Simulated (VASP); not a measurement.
# HBr (Fmmm) in VASP: settings compared

Aim: see how the results for HBr move with the level of theory and the settings. Levels: r2SCAN, PBE. Tasks: single point.

All numbers are computed with VASP 6.6.1; they aren't measurements. Logs are shortened: lines on timing, memory, paths and dates and some standing lists are left out, and cuts for length are marked.

## Step 1: Starting point

The structure is orthorhombic, space group Fmmm (No. 69). Conventional cell: a = 5.555 Å, b = 5.640 Å, c = 6.063 Å, α = 90.00°, β = 90.00°, γ = 90.00°. Br (site symmetry mmm) is surrounded by 6 H at 2.78 to 3.03 Å. Around H (site symmetry mmm) lie 6 Br at 2.78 to 3.03 Å.

## Step 2: Single point, r2SCAN

Input file INCAR:

```
  ADDGRID = False
  ALGO = Normal
  EDIFF = 1E-8
  ENCUT = 1400
  ISIF = 2
  ISMEAR = 0
  LASPH = True
  LCHARG = False
  LMIXTAU = True
  LREAL = False
  LWAVE = False
  METAGGA = R2SCAN
  NBANDS = 11
  NELM = 100
  PREC = Accurate
  SIGMA = 0.02
```

Input file KPOINTS:

```
k-points
0
Gamma
  12 12 12
```

Input file POSCAR:

```
HBr
1.0
    0.0000000000      2.8200000000      3.0315000000
    2.7775000000      0.0000000000      3.0315000000
    2.7775000000      2.8200000000      0.0000000000
Br H
1 1
Direct
    0.5000000000      0.5000000000      0.5000000000
    0.0000000000      0.0000000000      0.0000000000
```

Potentials or basis: VASP PAW PBE potentials, release 64 (Br, H_h).

Started as:

```sh
> cat potpaw_PBE.64/Br/POTCAR potpaw_PBE.64/H_h/POTCAR > POTCAR
> mpirun -np 1 vasp_std > vasp.out
```

OUTCAR:

```text
EDIFF = 1E-8
   ENCUT = 1400
   ISIF = 2
   ISMEAR = 0
   LASPH = True
   LREAL = False
   METAGGA = R2SCAN
   NELM = 100
   PREC = Accurate

 ion  position               nearest neighbor table
   1  0.500  0.500  0.500-
   2  0.000  0.000  0.000-

  LATTYP: Found a face centered orthorhombic cell.
 ALAT       =     5.5550000000
 B/A-ratio  =     1.0153015302
 C/A-ratio  =     1.0914491449

  Lattice vectors:

 A1 = (   0.0000000000,   2.8200000000,   3.0315000000)
 A2 = (   2.7775000000,   0.0000000000,   3.0315000000)
 A3 = (   2.7775000000,   2.8200000000,   0.0000000000)

Analysis of symmetry for initial positions (statically):
=====================================================================
 Subroutine PRICEL returns:
 Original cell was already a primitive cell.

 Routine SETGRP: Setting up the symmetry group for a
 face centered orthorhombic supercell.

 Subroutine GETGRP returns: Found  8 space group operations
 (whereof  8 operations were pure point group operations)
 out of a pool of  8 trial point group operations.

The static configuration has the point symmetry D_2h.

Analysis of symmetry for dynamics (positions and initial velocities):
=====================================================================
 Subroutine PRICEL returns:
 Original cell was already a primitive cell.

 Routine SETGRP: Setting up the symmetry group for a
 face centered orthorhombic supercell.

 Subroutine GETGRP returns: Found  8 space group operations
 (whereof  8 operations were pure point group operations)
 out of a pool of  8 trial point group operations.

The dynamic configuration has the point symmetry D_2h.

 Subroutine INISYM returns: Found  8 space group operations
 (whereof  8 operations are pure point group operations),
 and found     1 'primitive' translations

----------------------------------------------------------------------------------------

                                     Primitive cell

  volume of cell :      47.4888

  direct lattice vectors                    reciprocal lattice vectors
     0.000000000  2.820000000  3.031500000    -0.180018002  0.177304965  0.164934851
     2.777500000  0.000000000  3.031500000     0.180018002 -0.177304965  0.164934851
     2.777500000  2.820000000  0.000000000     0.180018002  0.177304965 -0.164934851

  length of vectors
     4.140337215  4.111508057  3.958144294     0.301740015  0.301740015  0.301740015

  position of ions in fractional coordinates (direct lattice)
[... 88 lines left out ...]
   TEBEG  =    0.0;   TEEND  =   0.0 temperature during run
   PSTRESS=    0.0 pullay stress
   NELECT =       8.0000    total number of electrons
   NUPDOWN=      -1.0000    fix difference up-down
   EMIN   =  10.00;   EMAX   =-10.00  energy-range for DOS
   EFERMI =   0.00;   METHOD = LEGACY
   ISMEAR =     0;   SIGMA  =   0.02  broadening in eV -4-tet -1-fermi 0-gaus
   EFERMI_NEDOS =   21; number of points for ismear=-14 and -15
   IALGO  =     38    algorithm
   IMIX   =      4    mixing-type and parameters
     AMIX     =   0.40;   BMIX     =  1.00
     AMIX_MAG =   1.60;   BMIX_MAG =  1.00
  volume/ion in A,a.u.               =      23.74       160.23
  Fermi-wavevector in a.u.,A,eV,Ry     =   0.904152  1.708599 11.122628  0.817490
  Thomas-Fermi vector in A             =   2.027564
   LORBIT       =      0    0 simple, 1 ext, 2 COOP (PROOUT), +10 PAW based schemes
   METAGGA = R2SCAN    functional components
   LHFCALC =     F    Hartree Fock is set to
   AEXX    =    0.0000 exact exchange contribution
   IVDW    =     0    specifies the selected vdW correction
   LEPSILON=     F    determine dielectric tensor
   LRPA    =     F    only Hartree local field effects (RPA)
 non-spin polarized calculation
 Gauss-broadening in eV      SIGMA  =   0.02
  energy-cutoff  :     1400.00
  volume of cell :       47.49
 maximum number of plane-waves:      5679
 NGX is ok and might be reduce to    54
   NGX = 25   NGY = 25   NGZ = 25

 number of electron       8.0000000 magnetization

 Free energy of the ion-electron system (eV)
  ---------------------------------------------------
  ext. energy  EPLUGINS =         0.00000000
  ---------------------------------------------------
  free energy    TOTEN  =       -14.17004773 eV

  energy without entropy =      -14.16984745  energy(sigma->0) =      -14.16994759

 E-fermi :  -2.3435     XC(G=0):  -7.9519

 val. band max:       -2.3487692091   @ k =  -0.0833   0.0833   0.0000
 cond. band min:      -2.3408622272   @ k =   0.0000   0.0000   0.0000
 fundamental gap:      0.0079069820
 Fermi energy:        -2.3434589033

 k-point     1 :       0.0000    0.0000    0.0000
  band No.  band energies     occupation
      1     -16.1173      2.00000
      2      -2.6678      2.00000
      3      -2.3799      1.99004
      4      -2.3409      0.85432
      5      -2.2701      0.00000
      6       8.3718      0.00000
      7       9.4704      0.00000
      8       9.9687      0.00000
      9      10.0660      0.00000
     10      12.0646      0.00000
     11      12.6147      0.00000
[... 309 lines left out ...]
 k-point    24 :      -0.4167    0.1667    0.0000
  band No.  band energies     occupation
      1     -15.7361      2.00000
      2      -5.3757      2.00000
      3      -3.0680      2.00000
      4      -2.5297      2.00000
      5      -0.3493      0.00000
      6       6.2095      0.00000
      7       8.2855      0.00000
      8       9.1560      0.00000
      9      11.8835      0.00000
     10      13.6358      0.00000
     11      14.1432      0.00000

 [... further k-points ...]

------------------------ aborting loop because EDIFF is reached ----------------------------------------

  FORCE on cell =-STRESS in cart. coord.  units (eV):
  Direction    XX          YY          ZZ          XY          YZ          ZX
  --------------------------------------------------------------------------------------
  -------------------------------------------------------------------------------------
  Total       -3.1009885     -2.6841837     -1.3502484      0.0000000      0.0000000      0.0000000
  in kB     -104.6212701    -90.5590962    -45.5547336      0.0000000      0.0000000      0.0000000
  external PRESSURE =     -80.2450333 kB  Pullay stress =       0.0000000 kB

 VOLUME and BASIS-vectors are now :
 -----------------------------------------------------------------------------
  energy-cutoff  :     1400.00
  volume of cell :       47.49
      direct lattice vectors                 reciprocal lattice vectors
     0.000000000  2.820000000  3.031500000    -0.180018002  0.177304965  0.164934851
     2.777500000  0.000000000  3.031500000     0.180018002 -0.177304965  0.164934851
     2.777500000  2.820000000  0.000000000     0.180018002  0.177304965 -0.164934851

 POSITION                                       TOTAL-FORCE (eV/Angst)
 -----------------------------------------------------------------------------------
      2.77750      2.82000      3.03150        -0.000000      0.000000     -0.000000
      0.00000      0.00000      0.00000         0.000000     -0.000000      0.000000
 -----------------------------------------------------------------------------------
    total drift:                                0.000000      0.000000      0.000000

  FREE ENERGIE OF THE ION-ELECTRON SYSTEM (eV)
  ---------------------------------------------------
  free  energy   TOTEN  =       -14.1700477321 eV

  energy  without entropy=      -14.1698474503  energy(sigma->0) =      -14.16994759
```

It took 63 min on 1 thread of Intel Xeon Platinum 8488C (Sapphire Rapids), shared host; peak memory 0.86 GiB.

What came out:

```
Free energy            : -14.1700 eV
Pressure               : -8.0 GPa
Band gap on the k mesh : none (metal or under the smearing width)
```

Caveat: the PAW data sets were made with another functional, which shifts forces and pressure a little.

(Part 1 of 2 ends here.)
